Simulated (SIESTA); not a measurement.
Runs of SIESTA 5.4.2 on ScF3. The structure is cubic, space group Pm-3m (No. 221). The conventional cell has a = 4.012 Å, b = 4.012 Å, c = 4.012 Å, α = 90.00°, β = 90.00°, γ = 90.00°. Sc (site symmetry m-3m) is surrounded by 6 F at 2.01 Å. F (site symmetry 4/mmm) has 2 Sc at 2.01 Å as nearest neighbours. 

```tsv
task	level	potentials or basis	energy shift	gap on the mesh (eV)	pressure (GPa)	V0 of scaled cells (Å³/atom)	B0 (GPa)
equation of state	PBEsol	PseudoDojo 0.4 standard (PBEsol files), DZP (energy shift 0.003 Ry; two zetas on semicore shells)	0.003 Ry	-	-	16.47	94
equation of state	LDA	PseudoDojo 0.4 standard (LDA files), DZP (energy shift 0.002 Ry)	0.002 Ry	-	-	15.82	108
band structure	LDA	PseudoDojo 0.4 standard (LDA files), DZP (energy shift 0.002 Ry)	0.002 Ry	5.91	-2.1	-	-
equation of state	LDA	PseudoDojo 0.4 standard (LDA files), DZP (energy shift 0.003 Ry; two zetas on semicore shells)	0.003 Ry	-	-	15.90	105
single point	PBEsol	PseudoDojo 0.4 standard (PBEsol files), DZP (energy shift 0.003 Ry; two zetas on semicore shells)	0.003 Ry	(a)	(c)	-	-
band structure	LDA	PseudoDojo 0.4 standard (LDA files), DZP (energy shift 0.003 Ry; two zetas on semicore shells)	0.003 Ry	(d)	-1.6	-	-
band structure	BLYP	PseudoDojo 0.4 standard (PBE files), DZP (energy shift 0.003 Ry; two zetas on semicore shells)	0.003 Ry	(b)	7.2	-	-
```

Alike in all rows: no spin polarisation; cell as given; k mesh 7 × 7 × 7; smearing fermi-dirac 0.05 eV; grid cutoff 800 Ry.

Estimate the missing entries.

(a) 6.12; (b) 6.21; (c) 1.9; (d) 6.06.

Caveats: the basis of atomic orbitals isn't converged, which shifts pressures, moduli and gaps; semicore shells carry a single zeta, which can move pressures by several GPa and volumes by a few percent (some runs); an odd mesh through Γ misses points on the zone boundary, where band edges often lie (some runs); the potentials were made for another functional, which shifts forces and pressure (some runs).

Not every run made on this cell is shown here.

Wall time of the runs with 4 atoms in the input: PBEsol single point, 65 s; LDA band structure (2 runs), 51 s to 2.2 min each; BLYP band structure, 2.4 min; PBEsol equation of state, 5.7 min; LDA equation of state (2 runs), 6.2 to 15 min each. They ran on one thread of various Arm Neoverse and Intel Xeon processors. Each time covers all that its run computed. The hosts were shared with other jobs, which can slow a run.
